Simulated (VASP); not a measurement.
# HgSe (Fm-3m) in VASP: single point with r2SCAN

Aim: the single point of HgSe with r2SCAN.

Program: VASP 6.6.1. These are calculated values, not measurements. Logs are shortened: lines on timing, memory, paths and dates and some standing lists are left out, and cuts for length are marked.

## (1) Starting point

Symmetry: Fm-3m, No. 225, cubic system. Conventional cell: a = 5.809 Å, b = 5.809 Å, c = 5.809 Å, α = 90.00°, β = 90.00°, γ = 90.00°. Hg (site symmetry m-3m) is surrounded by 6 Se at 2.90 Å. Se (site symmetry m-3m) is surrounded by 6 Hg at 2.90 Å.

Measurements of this composition are mostly on another form, of space group No. 216.

## (2) Single point, r2SCAN

POSCAR

```
HgSe
1.0
    0.0000000000      2.9046120000      2.9046120000
    2.9046120000      0.0000000000      2.9046120000
    2.9046120000      2.9046120000      0.0000000000
Hg Se
1 1
Direct
    0.0000000000      0.0000000000      0.0000000000
    0.5000000000      0.5000000000      0.5000000000
```

INCAR.step1

```
SYSTEM = HgSe
  PREC = Accurate
  ENCUT = 520
  ISMEAR = 0
  SIGMA = 0.1
  LREAL = .FALSE.
  LASPH = .TRUE.
  NELM = 100
  NBANDS = 16
  GGA = PE
  ALGO = Normal
  EDIFF = 1E-4
  LWAVE = .TRUE.
  LCHARG = .FALSE.
```

INCAR.step2

```
SYSTEM = HgSe
  PREC = Accurate
  ENCUT = 520
  EDIFF = 1E-7
  ISMEAR = 0
  SIGMA = 0.1
  LREAL = .FALSE.
  LASPH = .TRUE.
  NELM = 100
  ALGO = Normal
  ISIF = 2
  LWAVE = .FALSE.
  LCHARG = .FALSE.
  METAGGA = R2SCAN
  LMIXTAU = .TRUE.
  NBANDS = 16
  ISTART = 1
```

KPOINTS

```
Automatic mesh
0
G
  6 6 6
  0 0 0
```

Potentials or basis: VASP PAW PBE potentials, release 64 (Hg, Se).

On the command line:

```sh
> cat potpaw_PBE.64/Hg/POTCAR potpaw_PBE.64/Se/POTCAR > POTCAR
> cp INCAR.step1 INCAR
> mpirun -np 1 vasp_std > vasp.out
> cp INCAR.step2 INCAR
> mpirun -np 1 vasp_std > vasp.out
```

OUTCAR:

```text
SYSTEM = HgSe
   PREC = Accurate
   ENCUT = 520
   EDIFF = 1E-7
   ISMEAR = 0
   LREAL = .FALSE.
   LASPH = .TRUE.
   NELM = 100
   ISIF = 2
   METAGGA = R2SCAN
   ISTART = 1

 ion  position               nearest neighbor table
   1  0.000  0.000  0.000-   2 2.90   2 2.90   2 2.90   2 2.90   2 2.90   2 2.90
   2  0.500  0.500  0.500-   1 2.90   1 2.90   1 2.90   1 2.90   1 2.90   1 2.90

  LATTYP: Found a face centered cubic cell.
 ALAT       =     5.8092240000

  Lattice vectors:

 A1 = (   0.0000000000,   2.9046120000,   2.9046120000)
 A2 = (   2.9046120000,   0.0000000000,   2.9046120000)
 A3 = (   2.9046120000,   2.9046120000,   0.0000000000)

Analysis of symmetry for initial positions (statically):
=====================================================================
 Subroutine PRICEL returns:
 Original cell was already a primitive cell.

 Routine SETGRP: Setting up the symmetry group for a
 face centered cubic supercell.

 Subroutine GETGRP returns: Found 48 space group operations
 (whereof 48 operations were pure point group operations)
 out of a pool of 48 trial point group operations.

The static configuration has the point symmetry O_h .

Analysis of symmetry for dynamics (positions and initial velocities):
=====================================================================
 Subroutine PRICEL returns:
 Original cell was already a primitive cell.

 Routine SETGRP: Setting up the symmetry group for a
 face centered cubic supercell.

 Subroutine GETGRP returns: Found 48 space group operations
 (whereof 48 operations were pure point group operations)
 out of a pool of 48 trial point group operations.

The dynamic configuration has the point symmetry O_h .

 Subroutine INISYM returns: Found 48 space group operations
 (whereof 48 operations are pure point group operations),
 and found     1 'primitive' translations

----------------------------------------------------------------------------------------

                                     Primitive cell

  volume of cell :      49.0111

  direct lattice vectors                    reciprocal lattice vectors
     0.000000000  2.904612000  2.904612000    -0.172140031  0.172140031  0.172140031
     2.904612000  0.000000000  2.904612000     0.172140031 -0.172140031  0.172140031
     2.904612000  2.904612000  0.000000000     0.172140031  0.172140031 -0.172140031

  length of vectors
     4.107741684  4.107741684  4.107741684     0.298155280  0.298155280  0.298155280

  position of ions in fractional coordinates (direct lattice)
     0.000000000  0.000000000  0.000000000
     0.500000000  0.500000000  0.500000000

  ion indices of the primitive-cell ions
   primitive index   ion index
                 1           1
                 2           2

----------------------------------------------------------------------------------------

 KPOINTS: Automatic mesh

Automatic generation of k-mesh.
 Grid dimensions read from file:
 generate k-points for:    6    6    6

 Generating k-lattice:

  Cartesian coordinates                     Fractional coordinates (reciprocal lattice)
    -0.028690005  0.028690005  0.028690005     0.166666667  0.000000000  0.000000000
     0.028690005 -0.028690005  0.028690005     0.000000000  0.166666667  0.000000000
     0.028690005  0.028690005 -0.028690005     0.000000000  0.000000000  0.166666667

  Length of vectors
     0.049692547  0.049692547  0.049692547

  Shift w.r.t. Gamma in fractional coordinates (k-lattice)
     0.000000000  0.000000000  0.000000000

 Subroutine IBZKPT returns following result:
 ===========================================

 Found     16 irreducible k-points:

 Following reciprocal coordinates:
            Coordinates               Weight
  0.000000  0.000000  0.000000      1.000000
  0.166667  0.000000  0.000000      8.000000
  0.333333  0.000000  0.000000      8.000000
  0.500000  0.000000  0.000000      4.000000
  0.166667  0.166667  0.000000      6.000000
  0.333333  0.166667  0.000000     24.000000
[... 8 lines left out ...]
 -0.333333  0.333333  0.166667     24.000000
 -0.333333  0.500000  0.166667     12.000000
   k-points           NKPTS =     16   k-points in BZ     NKDIM =     16   number of bands    NBANDS=     16
   number of dos      NEDOS =    301   number of ions     NIONS =      2
   total plane-waves  NPLWV =  32768
   dimension x,y,z NGX =    32 NGY =   32 NGZ =   32
   dimension x,y,z NGXF=    64 NGYF=   64 NGZF=   64
   ions per type =               1   1
   NGX,Y,Z   is equivalent  to a cutoff of  12.95, 12.95, 12.95 a.u.
   NGXF,Y,Z  is equivalent  to a cutoff of  25.90, 25.90, 25.90 a.u.
 SYSTEM =  HgSe
   PREC   = accura    normal or accurate (medium, high low for compatibility)
   ISTART =      1    job   : 0-new  1-cont  2-samecut
   ICHARG =      0    charge: 1-file 2-atom 10-const
   ISPIN  =      1    spin polarized calculation?
   LNONCOLLINEAR =      F non collinear calculations
   LSORBIT =      F    spin-orbit coupling
   LASPH  =      T    aspherical Exc in radial PAW
   ENCUT  =  520.0 eV  38.22 Ry    6.18 a.u.   7.64  7.64  7.64*2*pi/ulx,y,z
   NELM   =    100;   NELMIN=  2; NELMDL=  0     # of ELM steps
   EDIFF  = 0.1E-06   stopping-criterion for ELM
   LREAL  =      F    real-space projection
   EDIFFG = 0.1E-05   stopping-criterion for IOM
   NSW    =      0    number of steps for IOM
   IBRION =     -1    ionic relax: 0-MD 1-quasi-New 2-CG
   NFREE  =      0    steps in history (QN), initial steepest desc. (CG)
   ISIF   =      2    stress and relaxation
   ISYM   =      2    0-nonsym 1-usesym 2-fastsym
   POTIM  = 0.5000    time-step for ionic-motion
   TEBEG  =    0.0;   TEEND  =   0.0 temperature during run
   PSTRESS=    0.0 pullay stress
   NELECT =      18.0000    total number of electrons
   NUPDOWN=      -1.0000    fix difference up-down
   EMIN   =  10.00;   EMAX   =-10.00  energy-range for DOS
   EFERMI =   0.00;   METHOD = LEGACY
   ISMEAR =     0;   SIGMA  =   0.10  broadening in eV -4-tet -1-fermi 0-gaus
   EFERMI_NEDOS =   21; number of points for ismear=-14 and -15
   IALGO  =     38    algorithm
   IMIX   =      4    mixing-type and parameters
     AMIX     =   0.40;   BMIX     =  1.00
     AMIX_MAG =   1.60;   BMIX_MAG =  1.00
  volume/ion in A,a.u.               =      24.51       165.37
  Fermi-wavevector in a.u.,A,eV,Ry     =   1.172378  2.215473 18.700792  1.374469
  Thomas-Fermi vector in A             =   2.308807
   LORBIT       =      0    0 simple, 1 ext, 2 COOP (PROOUT), +10 PAW based schemes
   METAGGA = R2SCAN    functional components
   LHFCALC =     F    Hartree Fock is set to
   AEXX    =    0.0000 exact exchange contribution
   IVDW    =     0    specifies the selected vdW correction
   LEPSILON=     F    determine dielectric tensor
   LRPA    =     F    only Hartree local field effects (RPA)
 non-spin polarized calculation
 Gauss-broadening in eV      SIGMA  =   0.10
  energy-cutoff  :      520.00
  volume of cell :       49.01
 maximum number of plane-waves:      1363
 NGX is ok and might be reduce to    32
   NGX = 15   NGY = 15   NGZ = 15

 number of electron      18.0000003 magnetization

 Free energy of the ion-electron system (eV)
  ---------------------------------------------------
  ext. energy  EPLUGINS =         0.00000000
  ---------------------------------------------------
  free energy    TOTEN  =       -63.83259232 eV

  energy without entropy =      -63.81633805  energy(sigma->0) =      -63.82446519

 E-fermi :   2.2987     XC(G=0): -10.5963

 val. band max:        2.2958914396   @ k =  -0.3333   0.1667   0.0000
 cond. band min:       2.3039591287   @ k =   0.3333   0.3333   0.0000
 fundamental gap:      0.0080676891
 Fermi energy:         2.2987133429

 k-point     1 :       0.0000    0.0000    0.0000
  band No.  band energies     occupation
      1     -11.4522      2.00000
      2      -4.2627      2.00000
      3      -4.2627      2.00000
      4      -4.2389      2.00000
      5      -4.2389      2.00000
      6      -4.2389      2.00000
[... 8 lines left out ...]
     15      12.5412      0.00000
     16      12.5412      0.00000

 k-point     2 :       0.1667    0.0000    0.0000
  band No.  band energies     occupation
      1     -11.2496      2.00000
      2      -4.3917      2.00000
      3      -4.3917      2.00000
      4      -4.2918      2.00000
      5      -4.1839      2.00000
      6      -4.1839      2.00000
[... 8 lines left out ...]
     15      12.8041      0.00000
     16      12.8041      0.00000

 k-point     3 :       0.3333    0.0000    0.0000
  band No.  band energies     occupation
      1     -10.7781      2.00000
      2      -4.6303      2.00000
      3      -4.6303      2.00000
      4      -4.5696      2.00000
      5      -4.0658      2.00000
      6      -4.0658      2.00000
[... 8 lines left out ...]
     15      14.1144      0.00000
     16      14.1144      0.00000

 k-point     4 :       0.5000    0.0000    0.0000
  band No.  band energies     occupation
      1     -10.4937      2.00000
      2      -4.8756      2.00000
      3      -4.7396      2.00000
      4      -4.7396      2.00000
      5      -4.0050      2.00000
      6      -4.0050      2.00000
[... 8 lines left out ...]
     15      15.3806      0.00000
     16      15.3806      0.00000
[... 172 lines left out ...]
 k-point    14 :       0.5000    0.3333    0.1667
  band No.  band energies     occupation
      1     -10.6284      2.00000
      2      -4.5421      2.00000
      3      -4.5148      2.00000
      4      -4.3396      2.00000
      5      -4.0259      2.00000
      6      -3.9498      2.00000
[... 8 lines left out ...]
     15      16.0866      0.00000
     16      16.7408      0.00000

 k-point    15 :      -0.3333    0.3333    0.1667
  band No.  band energies     occupation
      1     -10.5066      2.00000
      2      -4.6284      2.00000
      3      -4.3612      2.00000
      4      -4.3192      2.00000
      5      -3.9675      2.00000
      6      -3.8638      2.00000
[... 8 lines left out ...]
     15      14.4986      0.00000
     16      17.0044      0.00000

 k-point    16 :      -0.3333    0.5000    0.1667
  band No.  band energies     occupation
      1     -10.5419      2.00000
      2      -4.4472      2.00000
      3      -4.3577      2.00000
      4      -4.1325      2.00000
      5      -3.9204      2.00000
      6      -3.5764      2.00000
[... 8 lines left out ...]
     15      15.8710      0.00000
     16      17.3974      0.00000

------------------------ aborting loop because EDIFF is reached ----------------------------------------

  FORCE on cell =-STRESS in cart. coord.  units (eV):
  Direction    XX          YY          ZZ          XY          YZ          ZX
  --------------------------------------------------------------------------------------
  -------------------------------------------------------------------------------------
  Total       -0.5765777     -0.5765777     -0.5765777      0.0000000      0.0000000     -0.0000000
  in kB      -18.8483810    -18.8483810    -18.8483810      0.0000000      0.0000000     -0.0000000
  external PRESSURE =     -18.8483810 kB  Pullay stress =       0.0000000 kB

 VOLUME and BASIS-vectors are now :
 -----------------------------------------------------------------------------
  energy-cutoff  :      520.00
  volume of cell :       49.01
      direct lattice vectors                 reciprocal lattice vectors
     0.000000000  2.904612000  2.904612000    -0.172140031  0.172140031  0.172140031
     2.904612000  0.000000000  2.904612000     0.172140031 -0.172140031  0.172140031
     2.904612000  2.904612000  0.000000000     0.172140031  0.172140031 -0.172140031

 POSITION                                       TOTAL-FORCE (eV/Angst)
 -----------------------------------------------------------------------------------
      0.00000      0.00000      0.00000         0.000000      0.000000     -0.000000
      2.90461      2.90461      2.90461         0.000000      0.000000      0.000000
 -----------------------------------------------------------------------------------
    total drift:                                0.000000     -0.000000     -0.000000

  FREE ENERGIE OF THE ION-ELECTRON SYSTEM (eV)
  ---------------------------------------------------
  free  energy   TOTEN  =       -63.8325923237 eV

  energy  without entropy=      -63.8163380528  energy(sigma->0) =      -63.82446519
```

Run time: 25 s. Hardware: 1 thread of Intel Xeon 6975P-C (Granite Rapids), shared host; peak memory 0.19 GiB.

Results:

```yaml
Free_energy: -63.8326 eV
Pressure: -1.9 GPa
Band_gap_on_the_k_mesh: none (metal or under the smearing width)
```

Caveat: the PAW data sets were made with another functional, which shifts forces and pressure a little.
